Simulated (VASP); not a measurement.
**AlRh under changes of volume**

One of the cells (13.460 Å³/atom); the others are scaled copies at fixed shape and fractional positions:

```
Rh Al
1.0
     2.99704    0.00000    0.00000
     0.00000    2.99704    0.00000
     0.00000    0.00000    2.99704
Rh Al
1 1
Direct
  0.50000 0.50000 0.50000
  0.00000 0.00000 0.00000
```

The cell comes from a database or a generator and needn't be the stable form of this composition.

* Program: VASP 6.6.1
* Functional: PBEsol
* Potentials or basis: VASP PAW PBE potentials, release 64 (Rh_pv, Al)
* Cutoff: 520 eV
* k mesh: 9 × 9 × 9
* Occupations: fermi-dirac, width 0.05 eV
* Spin: no spin polarisation

```csv
volume (Å³/atom),energy over the lowest point (meV/atom),pressure (GPa)
12.404,27.45,13.7
12.668,9.44,8.2
12.932,0.00,3.3
13.460,3.34,-5.1
13.724,?,?
13.988,31.31,-11.7
```

Problem. What does the run at 13.724 Å³/atom give?

Solution. Energy over the lowest point 14.58 meV/atom; pressure -8.6 GPa.

Worked out: A Birch-Murnaghan fit of order 3 (a polynomial in V^(-2/3)) to the other rows has its minimum at 13.13 Å³/atom with B0 = V·E''(V) = 213 GPa and B' = 4.5. It gives 14.58 meV/atom at 13.724 Å³/atom, against the run's 14.58, and -dE/dV = -8.5 GPa, against -8.6.

Energies are extrapolated to zero smearing.

Caveats: the PAW data sets were made with another functional, which shifts forces and pressure a little.

Run times: 6 timed runs behind this (PBEsol equation of state; inputs of 2 atoms) took 12 to 22 s of wall time each (median 18 s), on one MPI rank of Intel Xeon Platinum 8259CL (Skylake/Cascade Lake). Launch command: `mpirun -np 1 vasp_std > vasp.out`. The hosts were shared with other jobs, which can slow a run.
